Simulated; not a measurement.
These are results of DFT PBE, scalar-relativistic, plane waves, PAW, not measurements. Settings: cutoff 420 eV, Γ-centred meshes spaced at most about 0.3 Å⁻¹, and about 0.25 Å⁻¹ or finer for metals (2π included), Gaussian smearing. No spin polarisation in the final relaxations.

These are static total energies at zero pressure.

Two forms of ZrSeS were relaxed alike.

A.

Space group P4/mmm (No. 123). a = 3.888 Å, b = 3.888 Å, c = 4.888 Å, α = 90.00°, β = 90.00°, γ = 90.00°
```tsv
atom	site	symmetry	x	y	z
Zr	1b	4/mmm	0.0000	0.0000	0.5000
Se	1d	4/mmm	0.5000	0.5000	0.5000
S	1a	4/mmm	0.0000	0.0000	0.0000
```

B.

Space group P6/mmm (No. 191). a = 4.757 Å, b = 4.757 Å, c = 7.281 Å, α = 90.00°, β = 90.00°, γ = 120.00°
| atom | site | symmetry | x | y | z |
| --- | --- | --- | --- | --- | --- |
| Zr | 1b | 6/mmm | 0.0000 | 0.0000 | 0.5000 |
| Zr | 1a | 6/mmm | 0.0000 | 0.0000 | 0.0000 |
| Se | 2d | -6m2 | 0.3333 | 0.6667 | 0.5000 |
| S | 2c | -6m2 | 0.3333 | 0.6667 | 0.0000 |

Question: Which would you expect to be lower, and how large is the difference?

Answer: A is lower, by 0.70 eV/atom. A has space group P4/mmm (No. 123), 24.6 Å³/atom and no gap on its mesh; B has space group P6/mmm (No. 191), 23.8 Å³/atom and no gap. The lower one is the more open, so pressure narrows the difference. In A, Zr is surrounded by 2 S at 2.44 Å and 4 Se at 2.75 Å; Se has 4 Zr at 2.75 Å; around S lie 2 Zr at 2.44 Å. In B, Zr on its first site is surrounded by 6 Se at 2.75 Å; Se is surrounded by 3 Se at 2.75 Å and 3 Zr at 2.75 Å; around S lie 3 S at 2.75 Å and 3 Zr at 2.75 Å; 1 more site not described. Both come from invented guesses. A third cell relaxed alike, in P3m1 (a Materials Project cell), lies 0.38 eV/atom below the lower of the two.

Cells relaxed within their symmetry can be saddle points.

Run times: 3 of the runs behind this (PBE cell relaxation; inputs of 3 to 6 atoms) took 29 s to 1.8 min of wall time each, on one thread of Intel Xeon Platinum 8259CL (Skylake/Cascade Lake). Launch command: `dft run input.yaml --threads 1 --pin off --max-ram 2560MiB --backend cpu --events-out ev --progress --plain --runs-dir out`. The hosts were shared, and the program was a development build.
